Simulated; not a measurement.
## Ga2AsP (R3m) under several functionals

Plane-wave DFT with scalar-relativistic PAW potentials. The same structure was relaxed (cell and atoms, symmetry kept) in separate runs at each level. Whether it is the stable form of this composition wasn't checked. No spin polarisation.

```tsv
level	cutoff (eV)	k mesh	V (Å³/atom)	a (Å)	c (Å)	gap (eV)	B0 (GPa)
LDA	420	12×12×12	20.757	3.886	19.049	1.03	–
PBEsol	420	12×12×12	21.345	3.922	19.226	0.96	76
r2SCAN	500	12×12×12	21.466	3.930	19.262	1.46	–
PBE+D3(BJ)	420	9×9×9	21.481	3.930	19.268	0.97	–
```

Q: Where does PBE (420 eV, k mesh 12×12×12) fall?

A: V (Å³/atom) 22.244, a (Å) 3.976, c (Å) 19.494, gap (eV) 0.73, B0 (GPa) 68. Its volume is the largest of the set. The usual order of volumes, LDA < PBEsol < PBE, holds here (20.757, 21.345, 22.244 Å³/atom). As a rule LDA overbinds; PBEsol, built on the gradient expansion of slowly varying densities, lies between LDA and PBE; PBE's stronger gradient term for exchange weakens bonds. Adding D3 to PBE changes the volume by -3.4 %; the term is attractive, so it pulls cells in. r2SCAN lies 3.5 % under PBE in volume. B0 goes from 76.5 to 68.1 GPa as the volume grows by 4.2 %; on one curve with B' = 4.6 the volume alone, B ∝ V^(−B'), would give 63.2 GPa, and the rest of the difference is the functional's own stiffness. Each gap belongs to its own cell, so it mixes the functional's effect with that of the volume; gaps are the least found on the k mesh or on a band path.

An odd mesh misses points on the zone edge, so a gap read on it can be too wide.

Run times: 14 of the runs behind this (inputs of 4 atoms) took 21 s to 3.3 min of wall time each (median 2.8 min), on 1 to 4 threads of various Arm Neoverse and Intel Xeon processors. For example: PBEsol cell relaxation, 21 s on 4 threads; PBE cell relaxation, 1.9 min on one thread; r2SCAN cell relaxation, 2.6 min on one thread; PBE fixed-volume relaxation (4 runs), 2.8 to 3.3 min each on one thread. This isn't a like-for-like benchmark. The hosts were shared, and the program was a development build.
